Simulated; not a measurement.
MnPd:

```
CELL_PARAMETERS angstrom
2.87700 0.00000 0.00000
0.00000 2.87700 0.00000
0.00000 0.00000 3.58500
ATOMIC_POSITIONS crystal
Pd 0.50000 0.50000 0.50000
Mn 0.00000 0.00000 0.00000
```

Base run:

```yaml
Program: an electronic-structure code
Functional: r2SCAN
Potentials_or_basis: built-in PAW
Cutoff: "500 eV (not typed: the program's choice for these potentials)"
k_mesh: 9 × 9 × 8
Occupations: fermi-dirac, width 0.05 eV
Spin: collinear spin, ferromagnetic start
Starting_moments: "[0.0, 4.0] μB"
```

Its results: band gap on the k mesh none (metal or under the smearing width); pressure 1.8 GPa; net moment 4.49 μB per cell; site moments Pd +0.32; Mn +4.13 μB.

Problem. After a change of settings the same cell gave: band gap on the k mesh none (metal or under the smearing width); pressure 1.7 GPa; net moment 4.77 μB per cell; site moments Pd +0.31; Mn +4.34 μB. Which change was it?
A. functional from r2SCAN to revPBE; cutoff from 500 eV (not typed: the program's choice for these potentials) to 420 eV (not typed: the program's choice for these potentials)
B. functional from r2SCAN to PBEsol; cutoff from 500 eV (not typed: the program's choice for these potentials) to 420 eV (not typed: the program's choice for these potentials); occupations from fermi-dirac, width 0.05 eV to gaussian, width 0.02 eV
C. functional from r2SCAN to PBE; cutoff from 500 eV (not typed: the program's choice for these potentials) to 420 eV (not typed: the program's choice for these potentials); occupations from fermi-dirac, width 0.05 eV to gaussian, width 0.012 eV
D. functional from r2SCAN to HSEsol; cutoff from 500 eV (not typed: the program's choice for these potentials) to 420 eV (not typed: the program's choice for these potentials); k mesh from 9 × 9 × 8 to 5 × 5 × 4

Solution. D.

Caveats: some runs use coarse meshes; the magnetic or orbital state may not be the lowest; the PAW data sets come from PBE, with cores solved anew for the run's functional, which leaves a small shift of forces and pressure; the thresholds are loose for stress (some runs).

Cost: 7 timed runs behind this (inputs of 2 atoms) took 2.3 s to 3.5 min of wall time each (median 3.8 s), on 2 threads of various AMD EPYC, Arm Neoverse and Intel Xeon processors. Of these: PBE single point (2 runs), 2.3 to 3.9 s each; revPBE band structure, 3.5 s; PBEsol single point, 3.8 s; r2SCAN band structure, 7.6 s; HSEsol band structure, 3.5 min. Launch command: `dft run input.yaml --threads 2 --pin off --max-ram 5632MiB --backend cpu --events-out ev --progress --plain --runs-dir out`. Each time covers all that its run computed. The hosts were shared, so the times are rough. The program was a development build.
